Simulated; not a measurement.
Theory: DFT PBE, scalar-relativistic, plane waves, PAW. Settings: cutoff 420 eV, Γ-centred meshes spaced at most about 0.3 Å⁻¹ (2π included), Gaussian smearing. No spin polarisation.

All energies are static (0 K, no zero-point motion).

Two relaxed structures of PbClF:

1.

```cif
data_structure
_symmetry_space_group_name_H-M 'P4/nmm:1'
_symmetry_Int_Tables_number 129
_cell_length_a 4.1463
_cell_length_b 4.1463
_cell_length_c 7.3799
_cell_angle_alpha 90.000
_cell_angle_beta 90.000
_cell_angle_gamma 90.000
_cell_volume 126.87
loop_
_atom_site_label
_atom_site_type_symbol
_atom_site_symmetry_multiplicity
_atom_site_Wyckoff_symbol
_atom_site_fract_x
_atom_site_fract_y
_atom_site_fract_z
_atom_site_occupancy
Pb1 Pb 2 c 0.00000 0.50000 0.79497 1
Cl1 Cl 2 c 0.50000 0.00000 0.64841 1
F1 F 2 a 0.50000 0.50000 0.00000 1
```

2.

```cif
data_structure
_symmetry_space_group_name_H-M 'P4/nmm:1'
_symmetry_Int_Tables_number 129
_cell_length_a 4.8746
_cell_length_b 4.8746
_cell_length_c 6.8693
_cell_angle_alpha 90.000
_cell_angle_beta 90.000
_cell_angle_gamma 90.000
_cell_volume 163.23
loop_
_atom_site_label
_atom_site_type_symbol
_atom_site_symmetry_multiplicity
_atom_site_Wyckoff_symbol
_atom_site_fract_x
_atom_site_fract_y
_atom_site_fract_z
_atom_site_occupancy
Pb1 Pb 2 b 0.00000 0.00000 0.50000 1
Cl1 Cl 2 c 0.50000 0.00000 0.22718 1
F1 F 2 c 0.50000 0.00000 0.64567 1
```

Question: Which would you expect to be lower, and how large is the difference?

Answer: Cell 1 is lower, by 273 meV/atom. Cell 1 has the matlockite type, space group P4/nmm (No. 129), 21.1 Å³/atom and a gap of 3.45 eV on its mesh; cell 2 has space group P4/nmm (No. 129), 27.2 Å³/atom and a gap of 2.85 eV. Counting Cl or F atoms around Pb (for each partner element, those within 1.25 times its shortest distance or 1.15 times the sum of covalent radii, where it is the nearest in units of that sum or under 1.3; the shortest distance is added where it exceeds 1.18 times the sum of covalent radii), cell 1 has Pb 9 from 2.6 Å and cell 2 has Pb 8 from 2.6 Å. Origin: cell 1, reached from a cell as deposited in COD, among other starts; cell 2, invented.

No dispersion correction is applied, so the spacing and binding between layers, chains or molecules are poorly described (P4/nmm at 21.1 Å³/atom, P4/nmm at 27.2 Å³/atom), and this can change margins and order among such cells. Spin–orbit coupling, which can matter for Pb, is left out. Kohn–Sham gaps at this level usually fall short of measured ones. The missing spin–orbit coupling can work the other way here. Cells relaxed within their symmetry can be saddle points.
